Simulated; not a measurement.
**Au: the effect of functional**

Crystal: Au.

```
CELL_PARAMETERS angstrom
2.81549 0.00000 0.00000
-0.01296 2.82018 0.00000
-1.13789 -1.18541 4.92401
ATOMIC_POSITIONS crystal
Au 0.67286 0.66596 0.27405
Au 0.32714 0.33404 0.72594
```

This isn't the form of Au at room conditions, which is fcc.

Alike in all runs:

- Program: an electronic-structure code
- Task: band structure
- Potentials or basis: all-electron LAPW, scalar-relativistic
- Cutoff: 280 eV (chosen from the basis error)
- Basis error allowed: 0.001 eV/atom
- k mesh: 10 × 10 × 6
- Occupations: fermi-dirac, width 0.05 eV
- Spin: no spin polarisation

**Question.** One run gave: pressure -11.8 GPa; largest force 0.15 eV/Å. Which functional did it use?
A. LDA
B. r2SCAN
C. PBEsol

**Answer.** A.

```csv
functional,pressure (GPa),largest force (eV/Å)
PBEsol,-8.0,0.13
LDA,-11.8,0.15
r2SCAN,-4.1,0.05
```

Cost: 3 timed runs behind this (inputs of 2 atoms) needed 2.2 to 2.6 min of wall time each, on one thread of Arm Neoverse V2. The hosts were shared, and the program was a development build.
